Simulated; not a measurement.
Runs of the program on VSe2. It takes space group P-3m1 (No. 164, trigonal). Conventional cell: a = 3.355 Å, b = 3.355 Å, c = 6.134 Å, α = 90.00°, β = 90.00°, γ = 120.00°. Se (site symmetry 3m) has 3 V at 2.47 Å as nearest neighbours. V (site symmetry -3m) is surrounded by 6 Se at 2.47 Å.

| spin | fixed moment (μB) | pressure (GPa) | moment (μB) | largest force (eV/Å) |
| --- | --- | --- | --- | --- |
| collinear, ferromagnetic start | 4.0 | 10.0 | 4.00 | 1.32 |
| collinear, ferromagnetic start | 2.5 | 3.5 | 2.50 | 0.57 |
| collinear, ferromagnetic start | 0.5 | (a) | 0.50 | 0.14 |
| collinear, program default start | 0.0 | -2.3 | 0.00 | 0.14 |
| collinear, ferromagnetic start | 1.0 | (b) | 1.00 | 0.12 |

Alike in all rows: task single point; level PBEsol; potentials or basis built-in PAW; cell as given; k mesh 8 × 8 × 4; cutoff (eV) 420; smearing fermi-dirac 0.05 eV.

Problem. Fill in the values left out.

Solution. (a) -1.8; (b) -0.7.

Caveats: this functional lacks dispersion, which binds the layers, so the pressure and a relaxed spacing across them are unreliable; the total moment is fixed, so each spin has its own Fermi level; the PAW data sets come from PBE, with cores solved anew for the run's functional, which leaves a small shift of forces and pressure; the thresholds are loose for stress; forces of over 1 eV/Å show positions far from the minimum, so gaps and moduli don't describe the material at rest (some runs).

Timing: 5 timed runs behind this (PBEsol single point; inputs of 3 atoms) took 3.8 to 5.3 s of wall time each (median 5 s), on 2 threads of Arm Neoverse V1. Launch command: `dft run input.yaml --threads 2 --pin off --max-ram 5632MiB --backend cpu --events-out ev --progress --plain --runs-dir out`. The hosts were shared, so the times are rough. The program was a development build.
